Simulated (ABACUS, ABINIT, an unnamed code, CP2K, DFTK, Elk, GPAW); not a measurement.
# The band gap of InP

**What was measured.** The band gap of InP (F-43m) is reported as 1.42 eV at 1.6 K (a printed reference work). The runs below try to reproduce it.

It takes space group F-43m (No. 216, cubic). Conventional cell: a = 5.861 Å, b = 5.861 Å, c = 5.861 Å, α = 90.00°, β = 90.00°, γ = 90.00°. Around In (site symmetry -43m) lie 4 P at 2.54 Å. Around P (site symmetry -43m) lie 4 In at 2.54 Å.

| rung | level | program and potentials | cutoff (eV) | k mesh | task | spin | core time | chip | band gap (eV) | miss (eV) | notes |
| --- | --- | --- | --- | --- | --- | --- | --- | --- | --- | --- | --- |
| GGA | PBE | unnamed code, all-electron LAPW, scalar-relativistic | - | 8 × 8 × 8 | single point | off | 8.3 s | Arm Neoverse V2 | 0.71 | -0.71 | - |
| GGA | HCTH407 | ABACUS, unnamed-code NC PBE, plane waves | 966 | 6 × 6 × 6 | single point | off | - | Intel Xeon Platinum 8488C Sapphire Rapids | 1.04 | -0.38 | potentials made for PBE |
| GGA | PBE | Elk, all-electron APW+lo | - | 8 × 8 × 8 | single point | off | - | Intel Xeon Platinum 8488C Sapphire Rapids | 0.71 | -0.71 | - |
| GGA | PBE | ABINIT, JTH PAW PBE v2.0 | 544 | 8 × 8 × 8 | band structure | off | - | Arm Neoverse V2 | 0.70 | -0.72 | - |
| model potential | TB-mBJ | GPAW, GPAW PAW data sets for LDA (gpaw-data 1.2.1) | 600 | 6 × 6 × 6 | single point | off | - | Arm Neoverse V2 | 1.66 | +0.24 | potentials made for LDA |
| GGA | PBE | CP2K, GTH_SOC_POTENTIALS In GTH-PBE-q13, P GTH-PBE-q5; TZVP-MOLOPT-PBE-GTH basis | - | 8 × 8 × 8 | band structure | SOC, no magnetisation | - | Intel Xeon Platinum 8488C Sapphire Rapids | 0.65 | -0.77 | atomic basis; SOC added after the SCF; from the band path |
| GGA | WC | ABACUS, SSSP 1.3 efficiency PBE, plane waves | 748 | 6 × 6 × 6 | single point | off | - | Intel Xeon 6975P-C Granite Rapids | 0.59 | -0.83 | potentials made for PBE |
| GGA | PBE | ABINIT, SPMS NC PBE v1.0 | 762 | 8 × 8 × 8 | band structure | off | - | Arm Neoverse V2 | 0.71 | -0.71 | - |
| GGA | PBE | DFTK, SPMS 1.0 (PBE) | 816 | 8 × 8 × 8 | band structure | off | - | Intel Xeon Platinum 8559C Emerald Rapids | 0.71 | -0.71 | - |

Times are single runs on shared hosts, so they are rough; meshes, cutoffs and the tasks' sizes weigh on the time. Gaps are the least found on the k mesh or the band path, and a mesh can miss the band edges. The cell comes from a database and isn't always the measured one. Meshes differ between rows, which moves values too. All levels ran on this one cell, unrelaxed unless noted. Meshes are those of the run's cell of 2 atoms unless a note names another. Misses use the values as printed. Runs on faulty files, with rough fits or with known faults for this quantity aren't shown.

By rung: GGA 0.59 to 1.04; model potential 1.66; GGA with SOC in atomic bases 0.65 (eV). Measured: 1.42 eV at 1.6 K (a printed reference work). Closest, coarse meshes and atomic bases left aside, is TB-mBJ (+0.24 eV), and PBE misses by -0.72 to -0.71 eV on plain settings. LDA and GGA gaps fall short mostly because these functionals lack the derivative discontinuity; the runs are for a static lattice, while measurements hold temperature and zero-point motion.
